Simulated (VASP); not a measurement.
TaRu under changes of volume

One of the cells (16.509 Å³/atom); the others are scaled copies at fixed shape and fractional positions:

```xyz
2
Lattice="3.2081 0.0000 0.0000 0.0000 3.2081 0.0000 0.0000 0.0000 3.2081" Properties=species:S:1:pos:R:3 pbc="T T T"
Ta    1.6041    1.6041    1.6041
Ru    0.0000    0.0000    0.0000
```

```yaml
Program: VASP 6.6.1
Functional: PBE
Potentials_or_basis: VASP PAW PBE potentials, release 64 (Ta_pv, Ru_pv)
Cutoff: 520 eV
k_mesh: 8 × 8 × 8
Occupations: fermi-dirac, width 0.05 eV
Spin: no spin polarisation
```

```tsv
volume (Å³/atom)	energy over the lowest point (meV/atom)	pressure (GPa)
15.214	?	?
15.538	10.43	8.1
15.861	0.00	2.4
16.509	10.49	-7.2
16.833	29.30	-11.3
17.156	55.88	-15.0
```

**Question.** What does the run at 15.214 Å³/atom give?

**Answer.** Energy over the lowest point 32.94 meV/atom; pressure 14.4 GPa.

Worked out: A Birch-Murnaghan fit of order 3 (a polynomial in V^(-2/3)) to the other rows has its minimum at 16.01 Å³/atom with B0 = V·E''(V) = 252 GPa and B' = 4.4. It gives 32.97 meV/atom at 15.214 Å³/atom, against the run's 32.94, and -dE/dV = 14.4 GPa, against 14.4.

Energies are extrapolated to zero smearing.

Time and hardware: 6 timed runs behind this (PBE equation of state; inputs of 2 atoms) took 11 to 16 s of wall time each (median 13 s), on one MPI rank of Intel Xeon Platinum 8488C (Sapphire Rapids). Launch command: `mpirun -np 1 vasp_std > vasp.out`. The hosts were shared with other jobs, which can slow a run.
